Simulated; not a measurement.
## MgSe under changes of volume

One of the cells (26.301 Å³/atom); the others are scaled copies at fixed shape and fractional positions:

```
CELL_PARAMETERS angstrom
4.22147 0.00000 0.00000
-2.11073 3.65590 0.00000
0.00000 0.00000 6.81672
ATOMIC_POSITIONS crystal
Se 0.33333 0.66667 0.37669
Se 0.66667 0.33333 0.87669
Mg 0.33333 0.66667 0.99831
Mg 0.66667 0.33333 0.49831
```

The cell comes from a database or a generator and needn't be the stable form of this composition.

* Program: an electronic-structure code
* Functional: PBEsol
* Potentials or basis: built-in PAW
* Cutoff: 420 eV (not typed: the program's choice for these potentials)
* k mesh: 7 × 7 × 4
* Occupations: fermi-dirac, width 0.05 eV
* Spin: no spin polarisation

| volume (Å³/atom) | energy over the lowest point (meV/atom) | pressure (GPa) | gap on the mesh (eV) | largest force (eV/Å) |
| --- | --- | --- | --- | --- |
| 24.723 | ? | ? | ? | ? |
| 25.249 | 4.88 | 1.8 | 2.69 | 0.017 |
| 25.775 | 0.75 | 0.7 | 2.60 | 0.015 |
| 26.301 | 0.00 | -0.3 | 2.52 | 0.012 |
| 26.827 | 2.31 | -1.1 | 2.43 | 0.010 |
| 27.353 | 7.37 | -1.9 | 2.36 | 0.009 |
| 27.879 | 14.93 | -2.7 | 2.28 | 0.007 |

Q: What does the run at 24.723 Å³/atom give?

A: Energy over the lowest point 12.76 meV/atom; pressure 3.0 GPa; gap on the mesh 2.78 eV; largest force 0.020 eV/Å.

Worked out: A Birch-Murnaghan fit of order 3 (a polynomial in V^(-2/3)) to the other rows has its minimum at 26.16 Å³/atom with B0 = V·E''(V) = 48 GPa and B' = 4.1 at fixed shape and positions, which overstates the stiffness. It gives 12.76 meV/atom at 24.723 Å³/atom, against the run's 12.76, and -dE/dV = 3.0 GPa, against 3.0. A straight line through the other rows of the gap, of slope -4.12 eV per unit of ln V (its deformation potential), extrapolates to 2.77 eV, against the run's 2.78.

Energies are extrapolated to zero smearing.

Caveats: odd divisions of the mesh miss points on the zone boundary, where band edges often lie, so the gap on the mesh can be too wide; the PAW data sets come from PBE, with cores solved anew for the run's functional, which leaves a small shift of forces and pressure.

Spin-orbit coupling on Se is left out.

Cost: 7 timed runs behind this (PBEsol single point; inputs of 4 atoms) needed 3.3 to 5.6 s of wall time each (median 3.8 s), on one thread of Intel Xeon at 2.3 GHz. Launch command: `dft run input.yaml --threads 1 --pin off --max-ram 3584MiB --backend cpu --events-out ev --progress --plain --runs-dir out`. The hosts were shared, and the program was a development build.
